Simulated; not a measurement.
# LaTe: equation of state, part 2 of 2

Aim: scale the cell of LaTe up and down at fixed shape and fractional positions, and get the equilibrium volume and bulk modulus with LAPW, PAW and all-electron datasets made for the crystal.

DFT r²SCAN; a Materials Project cell. «Crystal datasets» are all-electron PAW datasets made for this crystal. Earlier steps stand in the parts before.

## Step 10: Volume × 1.06, PAW

File input.yaml:

```yaml
crystal:
  lattice:
    - [0.0, 3.3108160607, 3.3108160607]
    - [3.3108160607, 0.0, 3.3108160607]
    - [3.3108160607, 3.3108160607, 0.0]
  atoms:
    - { symbol: La, position: [0.0, 0.0, 0.0] }
    - { symbol: Te, position: [0.5, 0.5, 0.5] }
kpoints:
  mp_grid: { grid: [9, 9, 9] }
scf:
  occupations: { method: fermi_dirac, width: 0.05 }
hamiltonian:
  xc: r2scan
  pseudopotentials: { kind: paw }
output:
  forces: true
  stress: true
  eigenvalues: true
  efg: { contact_densities: true }
```

On the command line:

```bash
$ dft run input.yaml --threads 1 --pin off --max-ram 2048MiB --backend cpu --events-out ev --progress --plain --runs-dir out
```

The program printed, shortened:

```text
Te, La: output.efg is read without spin–orbit coupling, which moves field gradients at and beside such atoms by some per cent and up to a factor of two; PAW files take it under magnetization.noncollinear and magnetization.spin_orbit
[...]
Pseudopotentials: kind: paw
Pseudopotential: La, paw, valence charge 11, recommended cutoff 500 eV (meta_gga)
Pseudopotential: Te, paw, valence charge 16, recommended cutoff 500 eV (meta_gga)
Functional definition: r2SCAN
[...]
Crystal: 2 atoms, lattice volume = 72.583 Å³
Basis set: ecut = 500 eV, 1837 PW (Γ), exchange–correlation on 144×144×144 points (64 copies of the dense FFT grid, shifted against one another)
Bands: 18, of which v1, the nominal top of the filled ones, is band 14 counted from 1 (13 counted from 0)
Symmetry: 48 space group operations
Space group: Fm-3m (ITA 225), of the structure as read, at distance tolerance 4.2e-5 Å
[...]
  atom   1  La    -0.00000000    -0.00000000    -0.00000000
  atom   2  Te     0.00000000     0.00000000     0.00000000
[...]
--- Stress (GPa, compression-positive) ---
       -2.955366      -0.000000       0.000000
       -0.000000      -2.955366       0.000000
        0.000000      -0.000000      -2.955366
  P = ⅓ Tr σ = -2.9554 GPa (-29.554 kbar)
--- PAW observables at the nuclei: V_zz in 10²¹ V/m², potentials from the cell's mean, atoms counted from 1 ---
  atom   1  La V_zz =    +0.000000   η = 0.0000   by run symmetry: forbidden
            electrostatic potential = -9873.128323 V   contact ρ = 2245777.830544 e/Å³
  atom   2  Te V_zz =    -0.000000   η = 0.0000   by run symmetry: forbidden
            electrostatic potential = -8649.223388 V   contact ρ = 1467787.878706 e/Å³
--- Band table (eV; the first three rows and the last of 35) ---
  k-point 0: bands = ["-27.8069", "-27.8069", "-27.7854", "-27.7854", "-27.7854", "-24.3924", "-7.6074", "-7.6074", "-7.6074", "-2.1368", "7.9528", "7.9528", "7.9528", "10.6766", "10.6766", "10.6766", "11.2503", "11.2503"]
[...]
```

Wall time 12 s (1 thread of Arm Neoverse V1, shared host); peak memory 0.61 GiB.

Result: pressure -2.96 GPa; no gap.

## Step 11: Volume × 1.06, crystal datasets

input.yaml, as its differences from that of step 10:

```diff
@@ -14,3 +14,3 @@
   xc: r2scan
-  pseudopotentials: { kind: paw }
+  pseudopotentials: { kind: all_electron, datasets: crystal }
 output:
```

On the command line:

```bash
$ dft run input.yaml --threads 1 --pin off --max-ram 2048MiB --backend cpu --events-out ev --progress --plain --runs-dir out
```

The program printed, shortened:

```text
[...]
band count auto-derived: 27 (N_el = 27.0; filled up to band 14; 18 by the electrons, moments and atoms)
Te, La: output.efg is read without spin–orbit coupling, which moves field gradients at and beside such atoms by some per cent and up to a factor of two; PAW files take it under magnetization.noncollinear and magnetization.spin_orbit
[...]
[... 1 set-up line as earlier in the session ...]
Pseudopotential: La, paw, valence charge 11, recommended cutoff 240 eV (normal), Koelling and Harmon's equation, gaussian nucleus
Pseudopotential: Te, paw, valence charge 16, recommended cutoff 240 eV (normal), Koelling and Harmon's equation, gaussian nucleus
[... 1 set-up line as earlier in the session ...]
[...]
Crystal: 2 atoms, lattice volume = 72.583 Å³
Basis set: ecut = 240 eV, 609 PW (Γ), exchange–correlation on 96×96×96 points (27 copies of the dense FFT grid, shifted against one another)
[...]
Fermi energy:    13.176056 eV
[...]
  The terms above E_closure are by the made datasets' own strengths, without shells solved beside the bands.
--- Forces (eV/Å), atoms counted from 1 ---
  atom   1  La    -0.00000000     0.00000000     0.00000000
  atom   2  Te     0.00000000    -0.00000000     0.00000000
[...]
--- Stress (GPa, compression-positive) ---
       -2.940818      -0.000000      -0.000000
       -0.000000      -2.940818      -0.000000
        0.000000      -0.000000      -2.940818
  P = ⅓ Tr σ = -2.9408 GPa (-29.408 kbar)
--- PAW observables at the nuclei: V_zz in 10²¹ V/m², potentials from the cell's mean, atoms counted from 1 ---
  atom   1  La V_zz =    +0.000000   η = 0.0000   by run symmetry: forbidden
            electrostatic potential = -9873.722925 V   contact ρ = 2242674.846461 e/Å³
  atom   2  Te V_zz =    +0.000000   η = 0.0000   by run symmetry: forbidden
            electrostatic potential = -8649.476183 V   contact ρ = 1466045.509839 e/Å³
--- Band table (eV; the first three rows and the last of 35) ---
[... band rows left out ...]
[...]
```

It took 20 s on 1 thread of Arm Neoverse V1, shared host; peak memory 0.68 GiB.

Read from it: pressure -2.94 GPa; no gap.

## Step 12: The equation of state

The rows at scale 1 come from earlier runs of the unscaled cell with the same settings.

```
          method  volume (Å³/atom)  F above the lowest (meV/atom)  pressure (GPa)
            LAPW            32.200                           24.7            4.09
            LAPW            33.210                            6.0            1.90
            LAPW            34.237                            0.0            0.02
            LAPW            35.264                            5.2           -1.58
            LAPW            36.292                           19.8           -2.94
             PAW            32.200                           24.3            4.05
             PAW            33.210                            5.8            1.88
             PAW            34.237                            0.0           -0.01
             PAW            35.264                            5.3           -1.60
             PAW            36.292                           20.0           -2.96
crystal datasets            32.200                              –            4.08
crystal datasets            34.237                              –            0.02
crystal datasets            36.292                              –           -2.94
```

## Step 13: Summary of results

What follows sums up all 2 parts.

```
                      quantity           value
     equilibrium volume (LAPW)  34.248 Å³/atom
           bulk modulus (LAPW)          58 GPa
its pressure derivative (LAPW)             4.5
      equilibrium volume (PAW)  34.234 Å³/atom
            bulk modulus (PAW)          58 GPa
 its pressure derivative (PAW)             4.5
```

What this shows: By LAPW, the pressure vanishes at 34.25 Å³/atom (less than 0.1 % from the starting cell) and the bulk modulus there is 58 GPa (Birch-Murnaghan, third order). PAW's volume lies -0.04 % and its modulus less than 0.1 % from LAPW's. No thermal or zero-point expansion is included. Spin-orbit coupling is left out, though the cell holds La; in elements this heavy it can shift bands and gaps by tenths of an eV.
